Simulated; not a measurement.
# Na2Se: energies, forces and stress near the listed structure

A set of self-consistent runs on Na2Se under random distortions, swapped elements, distortions that keep the symmetry, to map its energy surface near the listed cell.

Computed with an electronic-structure code (DFT PBEsol, scalar-relativistic, plane waves, PAW, unless a step's input says otherwise).

1 further run of the same task is left out (set aside as unsound or not needed).

### 1 The structure to begin with

Symmetry: Fm-3m, No. 225, cubic system. Conventional cell: a = 6.809 Å, b = 6.809 Å, c = 6.809 Å, α = 90.00°, β = 90.00°, γ = 90.00°. Na (site symmetry -43m) has 4 Se at 2.95 Å as nearest neighbours. Se (site symmetry m-3m) has 8 Na at 2.95 Å as nearest neighbours.

Structure file:

```
Na Se
1.0
     0.00000    3.40450    3.40450
     3.40450    0.00000    3.40450
     3.40450    3.40450    0.00000
Na Se
2 1
Cartesian
  1.7023 1.7023 1.7023
  5.1068 5.1068 5.1068
  0.0000 0.0000 0.0000
```

The structure comes from the Crystallography Open Database.

### 2 One element swapped, cell strained: Se → S, first probe

The change: S takes all sites of Se, and lengths are scaled by 0.980 as a first guess of the size; strain xx, yy, zz, yz, xz, xy = -1.7, -1.7, -1.7, +0.0, +0.0, +0.0 %.

Input file input.yaml:

```yaml
crystal:
  lattice:
    - [0.0, 3.2797536216, 3.2797536216]
    - [3.2797536216, 0.0, 3.2797536216]
    - [3.2797536216, 3.2797536216, 0.0]
  atoms:
    - { symbol: Na, position: [0.25, 0.25, 0.25] }
    - { symbol: Na, position: [0.75, 0.75, 0.75] }
    - { symbol: S, position: [0.0, 0.0, 0.0] }
basis:
  ecutwfc: 420
kpoints:
  mp_grid: { grid: [6, 6, 6] }
hamiltonian:
  xc: pbesol
scf:
  occupations: { method: gaussian, width: 0.1 }
output:
  forces: true
  stress: true
  eigenvalues: true
```

The program printed, shortened:

```text
Warning: RAYON_NUM_THREADS=1 ignored (pool sized by the plan → 1); use --threads N
[...]
Pseudopotentials: kind: paw
Pseudopotential: Na, paw, valence charge 9, recommended cutoff 420 eV (normal), Na.paw
Pseudopotential: S, paw, valence charge 6, recommended cutoff 420 eV (normal), S.paw
Functional definition: PBEsol
[...]
Crystal: 3 atoms, lattice volume = 70.559 Å³
Basis set: ecut = 420 eV, 1411 PW (Γ), exchange–correlation on 64×64×64 points (8 copies of the dense FFT grid, shifted against one another)
Bands: 16, of which v1, the nominal top of the filled ones, is band 12 counted from 1 (11 counted from 0)
Symmetry: 48 space group operations
Space group: Fm-3m (ITA 225), of the structure as read, at distance tolerance 4.1e-5 Å
k-points: 16 of 216
[...]
SCF iter   1: F=—  HF=-3839.847813 eV  |F-HF|=—  |Δ(HF+E_count)|=         —  Δρ=3.33e-3  dr2=1.19e-2  ethr=1.77e-3  ⟨swp⟩=5.1  Hψ=1206  notcnv=0
[...]
SCF iter   6: F=-3839.841348 eV  HF=-3839.841348 eV  |F-HF|=1.42e-8  |Δ(HF+E_count)|=   4.74e-8  Δρ=3.69e-6  dr2=1.85e-8  ethr=1.68e-10  ⟨swp⟩=2.0  Hψ=832  notcnv=0
[...]
SCF converged after 6 iterations
Free energy (F): -3839.841348 eV
[...]
E sigma→0 (E₀):  -3839.841348 eV
Fermi energy:    3.078003 eV
[...]
--- Forces (eV/Å), atoms counted from 1 ---
  atom   1  Na     0.00000000     0.00000000     0.00000000
  atom   2  Na    -0.00000000     0.00000000    -0.00000000
  atom   3  S     -0.00000000     0.00000000    -0.00000000
[...]
--- Stress (GPa, compression-positive) ---
       -0.738593       0.000000      -0.000000
        0.000000      -0.738593       0.000000
       -0.000000       0.000000      -0.738593
  P = ⅓ Tr σ = -0.7386 GPa (-7.386 kbar)
--- Band table (eV; the first three rows and the last of 16) ---
  k-point 0: bands = ["-48.0770", "-48.0654", "-20.1886", "-20.1886", "-20.1886", "-20.1351", "-20.1351", "-20.1351", "-8.2083", "1.9041", "1.9041", "1.9041", "4.2473", "9.5171", "9.5171", "9.5171"]
[...]
```

Wall time 1.2 s (1 thread of an Arm CPU, shared host); peak memory 0.29 GiB.

### 3 Substitution of an element, cell strained: Se → S

input.yaml, as its differences from that of step 2:

```diff
@@ -12,3 +12,3 @@
 kpoints:
-  mp_grid: { grid: [6, 6, 6] }
+  mp_grid: { grid: [8, 8, 8] }
 hamiltonian:
@@ -16,3 +16,3 @@
 scf:
-  occupations: { method: gaussian, width: 0.1 }
+  occupations: { method: gaussian, width: 0.02 }
 output:
@@ -21 +21,2 @@
   eigenvalues: true
+  populations: true
```

The program printed, shortened:

```text
Warning: RAYON_NUM_THREADS=1 ignored (pool sized by the plan → 1); use --threads N
[...]
[... 4 set-up lines as earlier in the session ...]
[...]
Crystal: 3 atoms, lattice volume = 70.559 Å³
Basis set: ecut = 420 eV, 1411 PW (Γ), exchange–correlation on 64×64×64 points (8 copies of the dense FFT grid, shifted against one another)
Bands: 16, of which v1, the nominal top of the filled ones, is band 12 counted from 1 (11 counted from 0)
[... 2 set-up lines as earlier in the session ...]
k-points: 29 of 512
[...]
SCF iter   1: F=—  HF=-3839.847991 eV  |F-HF|=—  |Δ(HF+E_count)|=         —  Δρ=3.35e-3  dr2=1.21e-2  ethr=1.77e-3  ⟨swp⟩=6.0  Hψ=2239  notcnv=0
[...]
SCF converged after 6 iterations
Free energy (F): -3839.841458 eV
[...]
E sigma→0 (E₀):  -3839.841458 eV
Fermi energy:    3.075577 eV
[...]
--- Forces (eV/Å), atoms counted from 1 ---
  atom   1  Na     0.00000000    -0.00000000     0.00000000
  atom   2  Na    -0.00000000    -0.00000000    -0.00000000
  atom   3  S     -0.00000000     0.00000000    -0.00000000
[...]
--- Stress (GPa, compression-positive) ---
       -0.738675       0.000000       0.000000
       -0.000000      -0.738675      -0.000000
       -0.000000      -0.000000      -0.738675
  P = ⅓ Tr σ = -0.7387 GPa (-7.387 kbar)
--- Band table (eV; the first three rows and the last of 29) ---
  k-point 0: bands = ["-48.0769", "-48.0653", "-20.1885", "-20.1885", "-20.1885", "-20.1351", "-20.1351", "-20.1351", "-8.2085", "1.9038", "1.9038", "1.9038", "4.2471", "9.5170", "9.5170", "9.5170"]
[...]
--- Löwdin populations: 3 sites ---
  site symbol       q [e]
     0     Na      8.3765
     1     Na      8.3765
     2      S      7.1553
  spilling = 0.003823 (of n_electrons = 24.000000)
```

Run time: 2.2 s. Hardware: 1 thread of an Arm CPU, shared host; peak memory 0.31 GiB.

By site:

```csv
atom,Löwdin electrons
Na1,8.38
Na2,8.38
S3,7.16
```

### 4 Substitution of an element, cell strained: Se → S, first probe

Against the listed cell: S takes all sites of Se, and lengths are scaled by 0.980 as a first guess of the size; strain xx, yy, zz, yz, xz, xy = -3.0, -3.0, -3.0, +0.0, +0.0, +0.0 %.

Input file input.yaml:

```yaml
crystal:
  lattice:
    - [0.0, 3.2380113634, 3.2380113634]
    - [3.2380113634, 0.0, 3.2380113634]
    - [3.2380113634, 3.2380113634, 0.0]
  atoms:
    - { symbol: Na, position: [0.25, 0.25, 0.25] }
    - { symbol: Na, position: [0.75, 0.75, 0.75] }
    - { symbol: S, position: [0.0, 0.0, 0.0] }
basis:
  ecutwfc: 420
kpoints:
  mp_grid: { grid: [6, 6, 6] }
hamiltonian:
  xc: pbesol
scf:
  occupations: { method: gaussian, width: 0.1 }
output:
  forces: true
  stress: true
  eigenvalues: true
```

The program printed, shortened:

```text
Warning: RAYON_NUM_THREADS=1 ignored (pool sized by the plan → 1); use --threads N
[...]
[... 4 set-up lines as earlier in the session ...]
[...]
Crystal: 3 atoms, lattice volume = 67.899 Å³
Basis set: ecut = 420 eV, 1363 PW (Γ), exchange–correlation on 64×64×64 points (8 copies of the dense FFT grid, shifted against one another)
Bands: 16, of which v1, the nominal top of the filled ones, is band 12 counted from 1 (11 counted from 0)
[... 2 set-up lines as earlier in the session ...]
k-points: 16 of 216
[...]
SCF iter   1: F=—  HF=-3839.851620 eV  |F-HF|=—  |Δ(HF+E_count)|=         —  Δρ=3.49e-3  dr2=1.24e-2  ethr=1.77e-3  ⟨swp⟩=5.1  Hψ=1201  notcnv=0
[...]
SCF iter   6: F=-3839.844801 eV  HF=-3839.844801 eV  |F-HF|=1.55e-9  |Δ(HF+E_count)|=   3.58e-8  Δρ=1.57e-6  dr2=2.06e-9  ethr=6.42e-11  ⟨swp⟩=2.0  Hψ=819  notcnv=0
[...]
SCF converged after 6 iterations
Free energy (F): -3839.844801 eV
[...]
E sigma→0 (E₀):  -3839.844801 eV
Fermi energy:    3.374937 eV
[...]
--- Forces (eV/Å), atoms counted from 1 ---
  atom   1  Na     0.00000000    -0.00000000     0.00000000
  atom   2  Na     0.00000000    -0.00000000     0.00000000
  atom   3  S     -0.00000000    -0.00000000     0.00000000
[...]
--- Stress (GPa, compression-positive) ---
        0.360184       0.000000       0.000000
        0.000000       0.360184      -0.000000
       -0.000000      -0.000000       0.360184
  P = ⅓ Tr σ = 0.3602 GPa (3.602 kbar)
--- Band table (eV; the first three rows and the last of 16) ---
  k-point 0: bands = ["-47.7585", "-47.7447", "-19.8750", "-19.8750", "-19.8750", "-19.8146", "-19.8146", "-19.8146", "-8.0258", "2.1398", "2.1398", "2.1398", "4.6056", "9.8815", "9.8815", "9.8815"]
[...]
```

Wall time 1.2 s (1 thread of an Arm CPU, shared host); peak memory 0.29 GiB.

### 5 One element swapped, cell strained: Se → S

input.yaml, as its differences from that of step 4:

```diff
@@ -12,3 +12,3 @@
 kpoints:
-  mp_grid: { grid: [6, 6, 6] }
+  mp_grid: { grid: [8, 8, 8] }
 hamiltonian:
@@ -16,3 +16,3 @@
 scf:
-  occupations: { method: gaussian, width: 0.1 }
+  occupations: { method: gaussian, width: 0.02 }
 output:
@@ -21 +21,2 @@
   eigenvalues: true
+  populations: true
```

The program printed, shortened:

```text
Warning: RAYON_NUM_THREADS=1 ignored (pool sized by the plan → 1); use --threads N
[...]
[... 4 set-up lines as earlier in the session ...]
[...]
Crystal: 3 atoms, lattice volume = 67.899 Å³
Basis set: ecut = 420 eV, 1363 PW (Γ), exchange–correlation on 64×64×64 points (8 copies of the dense FFT grid, shifted against one another)
Bands: 16, of which v1, the nominal top of the filled ones, is band 12 counted from 1 (11 counted from 0)
[... 2 set-up lines as earlier in the session ...]
k-points: 29 of 512
[...]
SCF iter   1: F=—  HF=-3839.851766 eV  |F-HF|=—  |Δ(HF+E_count)|=         —  Δρ=3.53e-3  dr2=1.27e-2  ethr=1.77e-3  ⟨swp⟩=5.9  Hψ=2241  notcnv=0
[...]
SCF converged after 6 iterations
Free energy (F): -3839.844912 eV
[...]
E sigma→0 (E₀):  -3839.844912 eV
Fermi energy:    3.372591 eV
[...]
--- Forces (eV/Å), atoms counted from 1 ---
  atom   1  Na    -0.00000000    -0.00000000     0.00000000
  atom   2  Na    -0.00000000    -0.00000000    -0.00000000
  atom   3  S     -0.00000000     0.00000000    -0.00000000
[...]
--- Stress (GPa, compression-positive) ---
        0.360142       0.000000       0.000000
        0.000000       0.360142      -0.000000
        0.000000       0.000000       0.360142
  P = ⅓ Tr σ = 0.3601 GPa (3.601 kbar)
--- Band table (eV; the first three rows and the last of 29) ---
  k-point 0: bands = ["-47.7585", "-47.7446", "-19.8749", "-19.8749", "-19.8749", "-19.8145", "-19.8145", "-19.8145", "-8.0261", "2.1395", "2.1395", "2.1395", "4.6055", "9.8814", "9.8814", "9.8814"]
[...]
--- Löwdin populations: 3 sites ---
  site symbol       q [e]
     0     Na      8.3751
     1     Na      8.3751
     2      S      7.1599
  spilling = 0.003743 (of n_electrons = 24.000000)
```

Run time: 2.1 s. Hardware: 1 thread of an Arm CPU, shared host; peak memory 0.31 GiB.

By site:

```csv
atom,Löwdin electrons
Na1,8.38
Na2,8.38
S3,7.16
```

### 6 A change within the space group

The change: strain xx, yy, zz, yz, xz, xy = -0.7, -0.7, -0.7, +0.0, +0.0, +0.0 %.

Input file input.yaml:

```yaml
crystal:
  lattice:
    - [0.0, 3.382336705, 3.382336705]
    - [3.382336705, 0.0, 3.382336705]
    - [3.382336705, 3.382336705, 0.0]
  atoms:
    - { symbol: Na, position: [0.25, 0.25, 0.25] }
    - { symbol: Na, position: [0.75, 0.75, 0.75] }
    - { symbol: Se, position: [0.0, 0.0, 0.0] }
basis:
  ecutwfc: 420
kpoints:
  mp_grid: { grid: [8, 8, 8] }
hamiltonian:
  xc: pbesol
scf:
  occupations: { method: gaussian, width: 0.02 }
output:
  forces: true
  stress: true
  eigenvalues: true
  populations: true
```

The program printed, shortened:

```text
Warning: RAYON_NUM_THREADS=1 ignored (pool sized by the plan → 1); use --threads N
[...]
[... 2 set-up lines as earlier in the session ...]
Pseudopotential: Se, paw, valence charge 16, recommended cutoff 420 eV (normal), Se.paw
[... 1 set-up line as earlier in the session ...]
[...]
Crystal: 3 atoms, lattice volume = 77.389 Å³
Basis set: ecut = 420 eV, 1459 PW (Γ), exchange–correlation on 64×64×64 points (8 copies of the dense FFT grid, shifted against one another)
Bands: 21, of which v1, the nominal top of the filled ones, is band 17 counted from 1 (16 counted from 0)
[... 1 set-up line as earlier in the session ...]
Space group: Fm-3m (ITA 225), of the structure as read, at distance tolerance 4.3e-5 Å
k-points: 29 of 512
[...]
SCF iter   1: F=—  HF=-8379.080885 eV  |F-HF|=—  |Δ(HF+E_count)|=         —  Δρ=2.48e-3  dr2=4.94e-3  ethr=1.77e-3  ⟨swp⟩=6.0  Hψ=2571  notcnv=0
[...]
SCF iter   7: F=-8379.076804 eV  HF=-8379.076804 eV  |F-HF|=4.15e-9  |Δ(HF+E_count)|=   2.70e-7  Δρ=2.02e-6  dr2=8.93e-9  ethr=2.94e-10  ⟨swp⟩=2.5  Hψ=1999  notcnv=0
[...]
SCF converged after 7 iterations
Free energy (F): -8379.076804 eV
[...]
E sigma→0 (E₀):  -8379.076804 eV
Fermi energy:    3.734158 eV
[...]
--- Forces (eV/Å), atoms counted from 1 ---
  atom   1  Na     0.00000000    -0.00000000    -0.00000000
  atom   2  Na     0.00000000    -0.00000000     0.00000000
  atom   3  Se    -0.00000000    -0.00000000     0.00000000
[...]
--- Stress (GPa, compression-positive) ---
        0.083265       0.000000       0.000000
        0.000000       0.083265       0.000000
        0.000000       0.000000       0.083265
  P = ⅓ Tr σ = 0.0833 GPa (0.833 kbar)
--- Band table (eV; the first three rows and the last of 29) ---
[... band rows left out ...]
[...]
--- Löwdin populations: 3 sites ---
  site symbol       q [e]
     0     Na      8.3825
     1     Na      8.3825
     2     Se     17.1527
  spilling = 0.002420 (of n_electrons = 34.000000)
```

Run time: 3.2 s. Hardware: 1 thread of an Arm CPU, shared host; peak memory 0.33 GiB.

Site by site:

```csv
atom,Löwdin electrons
Na1,8.38
Na2,8.38
Se3,17.15
```

### 7 Substitution of an element, cell strained: Na → Li, first probe

The change: Li takes all sites of Na, and lengths are scaled by 0.899 as a first guess of the size; strain xx, yy, zz, yz, xz, xy = -2.8, -2.8, -2.8, +0.0, +0.0, +0.0 %.

Input file input.yaml:

```yaml
crystal:
  lattice:
    - [0.0, 2.9765831527, 2.9765831527]
    - [2.9765831527, 0.0, 2.9765831527]
    - [2.9765831527, 2.9765831527, 0.0]
  atoms:
    - { symbol: Li, position: [0.25, 0.25, 0.25] }
    - { symbol: Li, position: [0.75, 0.75, 0.75] }
    - { symbol: Se, position: [0.0, 0.0, 0.0] }
basis:
  ecutwfc: 420
kpoints:
  mp_grid: { grid: [6, 6, 6] }
hamiltonian:
  xc: pbesol
scf:
  occupations: { method: gaussian, width: 0.1 }
output:
  forces: true
  stress: true
  eigenvalues: true
```

The program printed, shortened:

```text
Warning: RAYON_NUM_THREADS=1 ignored (pool sized by the plan → 1); use --threads N
[...]
[... 1 set-up line as earlier in the session ...]
Pseudopotential: Li, paw, valence charge 3, recommended cutoff 420 eV (normal), Li.paw
[... 2 set-up lines as earlier in the session ...]
[...]
Crystal: 3 atoms, lattice volume = 52.745 Å³
Basis set: ecut = 420 eV, 965 PW (Γ), exchange–correlation on 60×60×60 points (8 copies of the dense FFT grid, shifted against one another)
Bands: 15, of which v1, the nominal top of the filled ones, is band 11 counted from 1 (10 counted from 0)
[... 1 set-up line as earlier in the session ...]
Space group: Fm-3m (ITA 225), of the structure as read, at distance tolerance 3.8e-5 Å
k-points: 16 of 216
[...]
SCF iter   1: F=—  HF=-5833.976606 eV  |F-HF|=—  |Δ(HF+E_count)|=         —  Δρ=1.90e-3  dr2=1.41e-3  ethr=1.77e-3  ⟨swp⟩=4.7  Hψ=1064  notcnv=0
[...]
SCF iter   6: F=-5833.974783 eV  HF=-5833.974783 eV  |F-HF|=7.30e-9  |Δ(HF+E_count)|=   7.78e-8  Δρ=2.67e-6  dr2=7.06e-9  ethr=4.55e-10  ⟨swp⟩=4.9  Hψ=967  notcnv=0
[...]
SCF converged after 6 iterations
Free energy (F): -5833.974783 eV
[...]
E sigma→0 (E₀):  -5833.974783 eV
Fermi energy:    4.945112 eV
[...]
--- Forces (eV/Å), atoms counted from 1 ---
  atom   1  Li    -0.00000000     0.00000000    -0.00000000
  atom   2  Li     0.00000000    -0.00000000    -0.00000000
  atom   3  Se    -0.00000000     0.00000000     0.00000000
[...]
--- Stress (GPa, compression-positive) ---
       -0.138973       0.000000      -0.000000
        0.000000      -0.138973       0.000000
       -0.000000       0.000000      -0.138973
  P = ⅓ Tr σ = -0.1390 GPa (-1.390 kbar)
--- Band table (eV; the first three rows and the last of 16) ---
  k-point 0: bands = ["-42.1289", "-42.1289", "-42.1289", "-42.1243", "-42.1243", "-40.4679", "-40.4396", "-7.9481", "3.5357", "3.5357", "3.5357", "6.8792", "9.1222", "9.1222", "9.1222"]
[...]
```

Run time: 1 s. Hardware: 1 thread of an Arm CPU, shared host; peak memory 0.29 GiB.

### 8 One element swapped, cell strained: Na → Li

input.yaml, as its differences from that of step 7:

```diff
@@ -12,3 +12,3 @@
 kpoints:
-  mp_grid: { grid: [6, 6, 6] }
+  mp_grid: { grid: [8, 8, 8] }
 hamiltonian:
@@ -16,3 +16,3 @@
 scf:
-  occupations: { method: gaussian, width: 0.1 }
+  occupations: { method: gaussian, width: 0.02 }
 output:
```

The program printed, shortened:

```text
Warning: RAYON_NUM_THREADS=1 ignored (pool sized by the plan → 1); use --threads N
[...]
[... 4 set-up lines as earlier in the session ...]
[...]
Crystal: 3 atoms, lattice volume = 52.745 Å³
Basis set: ecut = 420 eV, 965 PW (Γ), exchange–correlation on 60×60×60 points (8 copies of the dense FFT grid, shifted against one another)
Bands: 15, of which v1, the nominal top of the filled ones, is band 11 counted from 1 (10 counted from 0)
[... 2 set-up lines as earlier in the session ...]
k-points: 29 of 512
[...]
SCF iter   1: F=—  HF=-5833.977048 eV  |F-HF|=—  |Δ(HF+E_count)|=         —  Δρ=1.91e-3  dr2=1.45e-3  ethr=1.77e-3  ⟨swp⟩=5.8  Hψ=2014  notcnv=0
[...]
SCF iter   6: F=-5833.975240 eV  HF=-5833.975240 eV  |F-HF|=1.07e-8  |Δ(HF+E_count)|=   9.53e-8  Δρ=3.30e-6  dr2=1.00e-8  ethr=4.55e-10  ⟨swp⟩=4.9  Hψ=1720  notcnv=0
[...]
SCF converged after 6 iterations
Free energy (F): -5833.975240 eV
[...]
E sigma→0 (E₀):  -5833.975240 eV
Fermi energy:    4.944775 eV
[...]
--- Forces (eV/Å), atoms counted from 1 ---
  atom   1  Li     0.00000000    -0.00000000    -0.00000000
  atom   2  Li    -0.00000000     0.00000000    -0.00000000
  atom   3  Se    -0.00000000     0.00000000    -0.00000000
[...]
--- Stress (GPa, compression-positive) ---
       -0.141674       0.000000       0.000000
       -0.000000      -0.141674       0.000000
        0.000000      -0.000000      -0.141674
  P = ⅓ Tr σ = -0.1417 GPa (-1.417 kbar)
--- Band table (eV; the first three rows and the last of 29) ---
  k-point 0: bands = ["-42.1299", "-42.1299", "-42.1299", "-42.1253", "-42.1253", "-40.4676", "-40.4393", "-7.9487", "3.5352", "3.5352", "3.5352", "6.8789", "9.1220", "9.1220", "9.1220"]
[...]
```

Wall time 1.5 s (1 thread of an Arm CPU, shared host); peak memory 0.3 GiB.

### 9 Random moves and strain, cell strained

Against the listed cell: strain xx, yy, zz, yz, xz, xy = -4.7, -1.3, -1.7, -0.3, -2.4, -3.0 %; atoms moved by 0.15 Å root mean square, at most 0.19 Å.

Input file input.yaml:

```yaml
crystal:
  lattice:
    - [-0.18547716, 3.3513898, 3.33749944]
    - [3.159818585, -0.11091861, 3.26294089]
    - [3.141025745, 3.25803841, -0.09212577]
  atoms:
    - { symbol: Na, position: [0.2346365105, 0.2783756792, 0.2113790571] }
    - { symbol: Na, position: [0.7383624614, 0.7460963431, 0.7733426347] }
    - { symbol: Se, position: [0.0270024967, -0.024473491, 0.0152797768] }
basis:
  ecutwfc: 420
kpoints:
  mp_grid: { grid: [8, 8, 8] }
hamiltonian:
  xc: pbesol
scf:
  occupations: { method: gaussian, width: 0.02 }
output:
  forces: true
  stress: true
  eigenvalues: true
```

The program printed, shortened:

```text
Warning: RAYON_NUM_THREADS=1 ignored (pool sized by the plan → 1); use --threads N
[...]
[... 4 set-up lines as earlier in the session ...]
[...]
Crystal: 3 atoms, lattice volume = 72.815 Å³
Basis set: ecut = 420 eV, 1413 PW (Γ), exchange–correlation on 64×64×64 points (8 copies of the dense FFT grid, shifted against one another)
Bands: 21, of which v1, the nominal top of the filled ones, is band 17 counted from 1 (16 counted from 0)
Symmetry: 1 space group operations
Space group: P1 (ITA 1), of the structure as read, at distance tolerance 4.2e-5 Å
k-points: 260 of 512 (time reversal used)
[...]
SCF iter   1: F=—  HF=-8378.868384 eV  |F-HF|=—  |Δ(HF+E_count)|=         —  Δρ=2.67e-3  dr2=5.12e-3  ethr=1.77e-3  ⟨swp⟩=6.0  Hψ=23772  notcnv=0
[...]
SCF iter   7: F=-8378.864167 eV  HF=-8378.864167 eV  |F-HF|=4.35e-9  |Δ(HF+E_count)|=   3.76e-8  Δρ=2.57e-6  dr2=1.18e-8  ethr=2.94e-10  ⟨swp⟩=4.0  Hψ=16393  notcnv=0
[...]
SCF converged after 7 iterations
Free energy (F): -8378.864167 eV
[...]
E sigma→0 (E₀):  -8378.864167 eV
Fermi energy:    4.311984 eV
[...]
--- Forces (eV/Å), atoms counted from 1 ---
  atom   1  Na     0.18181066     0.81337041     0.06798881
  atom   2  Na    -0.23418086    -0.06870391     0.05829279
  atom   3  Se     0.05238587    -0.74474603    -0.12629464
[...]
--- Stress (GPa, compression-positive) ---
        3.735812       0.871069       2.591465
        0.871069       2.142632       0.977065
        2.591465       0.977065       2.990603
  P = ⅓ Tr σ = 2.9563 GPa (29.563 kbar)
--- Band table (eV; the first three rows and the last of 260) ---
  k-point 0: bands = ["-46.9777", "-46.9421", "-41.9811", "-41.9798", "-41.9733", "-41.9698", "-41.9676", "-19.1002", "-19.0828", "-19.0791", "-19.0305", "-19.0277", "-19.0206", "-7.5468", "3.0614", "3.1392", "3.3107", "5.3132", "9.9992", "10.4064", "10.9943"]
[...]
```

Wall time 36 s (1 thread of an Arm CPU, shared host); peak memory 0.61 GiB.

Sizes of the forces (eV/Å): Na1 0.84, Na2 0.25, Se3 0.76.

### 10 Results

| step | case | energy (meV/atom) | pressure (GPa) | largest force (eV/Å) | gap on the mesh (eV) |
| --- | --- | --- | --- | --- | --- |
| 3 | substitution of an element, cell strained: Se → S | n/a | -0.7 | 0.00 | 2.34 |
| 5 | one element swapped, cell strained: Se → S | n/a | 0.4 | 0.00 | 2.47 |
| 6 | a change within the space group | +0.0 | 0.1 | 0.00 | 2.01 |
| 8 | one element swapped, cell strained: Na → Li | n/a | -0.1 | 0.00 | 2.82 |
| 9 | random moves and strain, cell strained | +70.9 | 3.0 | 0.84 | 2.00 |

Energies are counted from step 6, with the smearing taken to zero. Other atoms or functionals have another zero of energy (n/a). 

Among the distorted cells of the listed formula and level the largest force, 0.84 eV/Å, acts on Na1 in step 9. The gap stays near 2.01 eV.

These are semilocal Kohn-Sham gaps, which aren't the measured quantity. Such gaps usually fall short of the measured ones.
